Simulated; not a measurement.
SnCl2: ¹¹⁹Sn Mössbauer parameters

Cell: a computed structure from the Materials Project (it need not be an observed phase).

Space group P2_1/c (No. 14); a = 9.6305, b = 4.3246, c = 15.9844 Å, β = 90.05°.

| site | Wyckoff | site symmetry | x | y | z |
| --- | --- | --- | --- | --- | --- |
| Sn1 | 4e | 1 | 0.5618 | 0.2404 | 0.1141 |
| Sn5 | 4e | 1 | 0.0617 | 0.7526 | 0.1360 |
| Cl9 | 4e | 1 | 0.8531 | 0.7492 | 0.7398 |
| Cl13 | 4e | 1 | 0.3532 | 0.2476 | 0.0100 |
| Cl17 | 4e | 1 | 0.4210 | 0.7513 | 0.6774 |
| Cl21 | 4e | 1 | 0.9211 | 0.2494 | 0.5725 |

One atom of each set is listed.

Computed with an electronic-structure code: DFT, r2SCAN, plane waves and PAW, scalar-relativistic, 500 eV cutoff, Γ-centred 3×7×2 k-points, Fermi–Dirac smearing 0.02 eV.

Isomer shifts (against SnO₂) follow from the electron density at the nucleus, δ = α(ρ − ρ₀), with α = 0.093 mm s⁻¹ a₀³ and ρ₀ = 183072.84 a₀⁻³ from a line fitted to 8 measured compounds at this level of theory (rms miss 0.14 mm/s). ΔE_Q = ½eQV_zz(1 + η²/3)^½ with Q = -0.132 b for the 23.9 keV state.

Problem. What would the ¹¹⁹Sn spectrum's parameters be?

Solution. 

| site | atoms | first shell | ρ − ρ₀ (a₀⁻³) | δ (mm/s) | ΔE_Q (mm/s) | η |
| --- | --- | --- | --- | --- | --- | --- |
| Sn1 | 4 | 3 Cl at 2.61–2.77 Å; also 3 Cl at 3.01–3.34 Å | 43.9 | 4.08 | 0.87 | 0.61 |
| Sn5 | 4 | 3 Cl at 2.61–2.75 Å; also 3 Cl at 3.04–3.34 Å | 43.9 | 4.08 | 0.87 | 0.60 |



Without spin–orbit coupling (the program notes it for Sn) the gradients can shift by some per cent, and by up to a factor of two, as the program warns. With these PAW files V_zz is typically within 2 to 3 % of all-electron values, but misses above 10 % occur on Sn. Shifts outside the range of the fitted compounds (-0.5 to 3.2 mm/s for Sn) are extrapolations.

The run took 5.3 min of wall time (5.3 min of CPU time) and 2.6 GiB at its peak, on 1 thread of Arm Neoverse V1 (aarch64; 8 cores open to the job, memory cap 3.0 GiB, no GPU), a shared host with a load of 0.4 a core.
